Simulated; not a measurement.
FeBiO3:

```
CELL_PARAMETERS angstrom
2.78471 1.60776 2.29756
-2.78471 1.60776 2.29756
0.00000 -3.21551 2.29756
ATOMIC_POSITIONS crystal
Bi 0.99272 0.99453 0.00540
Fe 0.50259 0.49610 0.50478
O 0.49876 0.50260 0.00393
O 0.50149 0.00047 0.50551
O 0.99255 0.49235 0.49718
```

The cell isn't the ideal one: atoms moved at random, drawn with an rms of 0.05 Å.

Below is the output of the program for this cell. Logs are shortened: lines on timing, memory, paths and dates and some standing lists are left out, and cuts for length are marked.

```text
Warning: RAYON_NUM_THREADS=2 ignored (pool sized by the plan → 2); use --threads N
Engine: dft, x86_64-unknown-linux-gnu
Pseudopotentials: kind: paw
Pseudopotential: Bi, paw, valence charge 15, recommended cutoff 420 eV (normal), Bi.paw
Pseudopotential: Fe, paw, valence charge 16, recommended cutoff 420 eV (normal), Fe.paw
Pseudopotential: O, paw, valence charge 6, recommended cutoff 420 eV (normal), O.paw
Functional definition: PBE
  parameter kappa = 0.804
  parameter beta = 0.06672455060314922
  exchange = pbe_x(kappa = kappa, mu = beta*pi^2/3)
  correlation = pbe_c(beta = beta)
Crystal: 5 atoms, lattice volume = 61.719 Å³
Basis set: ecut = 420 eV, 1213 PW (Γ), exchange–correlation on 54×54×54 points (8 copies of the dense FFT grid, shifted against one another)
Bands: 32, of which v1, the nominal top of the filled ones, is band 25 counted from 1 (24 counted from 0)
Symmetry: 1 space group operations
Space group: P1 (ITA 1), of the structure as read, at distance tolerance 4.0e-5 Å
Magnetic group: BNS 1.1 (UNI 1), of the structure as read, at distance tolerance 4.0e-5 Å
k-points: 172 of 343 (time reversal used)
Non-local potential: Bi, projectors of the file, l = 0: 2, l = 1: 2, l = 2: 2, l = 3: 2
Non-local potential: Fe, projectors of the file, l = 0: 3, l = 1: 2, l = 2: 3, l = 3: 1
Non-local potential: O, projectors of the file, l = 0: 2, l = 1: 2, l = 2: 1
PAW form: soft (Blöchl's): semilocal exchange-correlation on the pseudo side does not see the compensation charge
PAW one-centre angular grid: Bi, 590 points (default); XC on 64 Gauss nodes
[... 24 lines left out ...]
SCF 1 converged in 14 iterations: F = -18576.995442 eV  dr2 = 3.79e-9
  greatest PAW one-centre occupation: 1.002 electrons in one spin orbital (limit 2), on the Fe atom at site 1 (counted from 0), in its partial waves of l = 1
SCF converged after 14 iterations
Magnetization: 3.2956 μB (26.1478 up, 22.8522 down)
Absolute magnetization: 3.3679 μB (∫|ρ↑−ρ↓|, with the PAW one-centre terms)
Spin contamination: 0.0801 ħ² per cell (⟨S²⟩ above its minimum at these occupations)
Per-site moments (μB) at R_I (Å): [(-0.003284101598184808, 1.1388319131535742), (2.7456148351015797, 0.7987172369402024), (0.08657125286358935, 0.8138273347778273), (0.08632332356113968, 0.8079781703403048), (0.08640210188423057, 0.7987172369402024)]
Free energy (F): -18576.995442 eV
Harris-Foulkes:  -18576.995442 eV  (|F-HF|=3.31e-9)
Internal energy: -18576.977920 eV  (E = F + TS)
E sigma→0 (E₀):  -18576.986681 eV
Entropy (-TS):   -0.017522 eV (-3.504 meV/atom)
Fermi energy:    12.655491 eV
--- Per-component energies (eV) ---
  E_band       = -352.725424
  E_kinetic    = 1159.361902
  E_local      = -4879.891024  (includes V_loc(G=0)·N_el)
  E_nonlocal   = 929.502860
  E_hartree    = 1849.805011
  E_xc         = -487.613507
  E_vxc        = -574.316157  (∫ρ·V_xc dr)
  E_paw        = -12500.315928  (= ΣΔE_a)
  E_vpaw       = -686.999559  (= ΣTr[D̂ρ^β])
  E_aug_tail   = 0.007463  (compensation charges beyond the density's cutoff)
  E_ewald      = -4647.834697
  E_smearing   = -0.017522  (= −TS)
  E_closure    = 0.000000  (closes the sum)
  Σ components = -18576.995442   (vs F -18576.995442, Δ=0.00e0)
--- Forces (eV/Å), atoms counted from 1 ---
  atom   1  Bi    -0.03468776    -0.13800707    -0.03422685
  atom   2  Fe    -0.36956648    -0.05446275    -0.19610514
  atom   3  O      0.01806960     0.04887396     0.03165084
  atom   4  O      0.15385066    -0.03850441    -0.09720264
  atom   5  O      0.23233100     0.18209531     0.29588636
  max |Σ_I F_I| component: 4.96e-6 eV/Å
--- Stress (GPa, compression-positive) ---
       -9.204820       0.040622       0.074952
        0.040622      -9.246747       0.076460
        0.074952       0.076460     -10.219672
  P = ⅓ Tr σ = -9.5571 GPa (-95.571 kbar)
--- Band table (eV; the first three rows and the last of 344) ---
  k-point 0 ↑: bands = ["-77.3674", "-43.3842", "-43.3824", "-43.3799", "-11.8363", "-11.8362", "-11.7761", "-11.7750", "-11.7747", "-7.3154", "-5.5111", "-5.5064", "1.9301", "6.3648", "6.3653", "6.3877", "9.0172", "9.0307", "9.0570", "9.4685", "9.4889", "9.5240", "9.7105", "9.7606", "9.8122", "10.1753", "10.2382", "16.2259", "16.3224", "16.3307", "19.7655", "19.8478"]
  k-point 1 ↑: bands = ["-77.3674", "-43.3842", "-43.3824", "-43.3800", "-11.8342", "-11.8286", "-11.7784", "-11.7776", "-11.7749", "-7.2199", "-5.5524", "-5.5098", "1.7464", "6.4287", "6.4689", "6.4756", "8.5984", "8.6438", "9.0458", "9.0763", "9.4076", "9.6478", "9.7371", "9.9549", "9.9744", "10.2293", "11.1003", "15.3171", "16.0295", "16.0930", "20.1266", "20.1585"]
  k-point 2 ↑: bands = ["-77.3674", "-43.3844", "-43.3826", "-43.3802", "-11.8294", "-11.8116", "-11.7843", "-11.7836", "-11.7746", "-6.9623", "-5.6954", "-5.5134", "1.4025", "6.2147", "6.7070", "6.7256", "8.0812", "8.0967", "9.0567", "9.0909", "9.2558", "9.7537", "9.8494", "10.1861", "10.3698", "10.4109", "11.9063", "13.6978", "15.5292", "15.6081", "20.9325", "21.0663"]
  k-point 171 ↓: bands = ["-73.8818", "-39.9868", "-39.9828", "-39.9807", "-11.8151", "-11.7979", "-11.7955", "-11.7911", "-11.7824", "-6.3275", "-5.7029", "-5.3527", "1.1028", "6.5063", "7.0939", "7.1827", "7.7393", "8.5348", "8.7732", "9.7273", "9.8764", "9.9697", "12.2346", "13.0724", "13.1802", "13.2896", "13.8240", "14.5624", "15.0836", "15.4582", "22.3862", "23.0914"]
```

Problem. Write the input and the command behind it.

Solution. Single point with PBE, collinear spin, ferromagnetic start. The files as run (others can give the same):

input.yaml
```yaml
crystal:
  lattice:
    - [2.7847143978, 1.6077556072, 2.2975621059]
    - [-2.7847143978, 1.6077556072, 2.2975621059]
    - [0.0, -3.2155112144, 2.2975621059]
  atoms:
    - { symbol: Bi, position: [-0.007279, -0.005472, 0.0054] }
    - { symbol: Fe, position: [0.502589, 0.496095, 0.504783], spin: 3.0 }
    - { symbol: O, position: [0.498764, 0.502596, 0.003927] }
    - { symbol: O, position: [0.501493, 0.000468, 0.505509] }
    - { symbol: O, position: [-0.007455, 0.492352, 0.497183] }
hamiltonian:
  xc: pbe
  pseudopotentials: { kind: paw }
magnetization:
  spin_polarized: true
kpoints:
  mp_grid: { grid: [7, 7, 7] }
scf:
  occupations: { method: fermi_dirac, width: 0.05 }
output:
  forces: true
  stress: true
  eigenvalues: true
```

Potentials or basis: built-in PAW.
Run with:
```sh
$ dft run input.yaml --threads 2 --pin off --max-ram 5120MiB --backend cpu --events-out ev --progress --plain --runs-dir out
```

Caveat: the pressure holds a Pulay correction of +0.6 GPa for the finite cutoff; spin-orbit coupling is left out, which moves the levels of the heavy elements; a cell with one magnetic atom can't hold antiferromagnetic order, which such compounds often take; semilocal functionals often make such compounds metallic where correlation or magnetic order opens a gap, which also shifts bond lengths.

The PBE single point behind this (5 atoms in its input) took 41 s on 2 threads of Intel Xeon Platinum 8375C (Ice Lake), with a peak memory of 0.87 GiB. The host was shared, so the time is rough. The program was a development build.
